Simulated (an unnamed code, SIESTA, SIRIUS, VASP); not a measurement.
## CaCl2: 4 runs at one level of theory

```
Ca Cl
1.0
     6.40524    0.00000    0.00000
     0.00000    6.40524    0.00000
     0.00000    0.00000    4.18433
Ca Cl
2 4
Direct
  0.00000 0.00000 0.00000
  0.50000 0.50000 0.50000
  0.19680 0.80320 0.50000
  0.30320 0.30320 0.00000
  0.80320 0.19680 0.50000
  0.69680 0.69680 0.00000
```

The cell comes from a database or a generator and needn't be the stable form of this composition.

Alike in all runs: task band structure; functional LDA; k mesh 4 × 4 × 7; occupations fermi-dirac, width 0.05 eV; no spin polarisation; no spin-orbit coupling. LDA stands for any of its common fits. Pressure is positive in compression and, in plane waves, holds the error of the finite cutoff. Gaps are the smaller of the mesh's and the band path's.

```csv
program and potentials,plane-wave cutoff (eV),notes,band gap (eV),pressure (GPa),largest force (eV/Å)
"unnamed code, all-electron LAPW, scalar-relativistic",-,-,5.05,-2.85,0.081
"SIRIUS, all-electron FP-LAPW, apw+lo standard",-,-,?,-,?
"SIESTA, files PseudoDojo sr-lda-0.4.1-standard, DZP (energy shift 0.003 Ry; two zetas on semicore shells; d shell added on Ca)",-,atomic basis,4.98,-2.91,0.103
"VASP, LDA PAW files Ca_sv, Cl, 520 eV",520,-,5.06,-2.76,0.076
```

**Question.** Estimate from the other rows what the run with SIRIUS, all-electron FP-LAPW, apw+lo standard gave.

**Answer.** Band gap 5.05 eV; largest force 0.082 eV/Å. The other rows, which needn't bracket it: band gap 4.98 to 5.06; pressure -2.91 to -2.76; largest force 0.076 to 0.103.

Cost of the runs:

|  | unnamed code | SIRIUS | SIESTA | VASP |
| --- | --- | --- | --- | --- |
| wall time | 9.1 s | - | - | - |
| run on | 4 threads | - | - | - |
| processor | Intel Xeon Platinum 8488C (Sapphire Rapids) | - | - | - |
| launch command | `dft run input.yaml --threads 4 --pin off --max-ram 12288MiB --backend cpu --events-out ev --progress --plain --runs-dir out` | several commands | `siesta CaCl2.fdf > CaCl2.out 2>&1` | `mpirun -np 1 vasp_std > vasp.out` |

Each time is that of a single run on a host shared with other jobs, which can slow it. A run may also have computed things that aren't shown. The unnamed code was a development build.
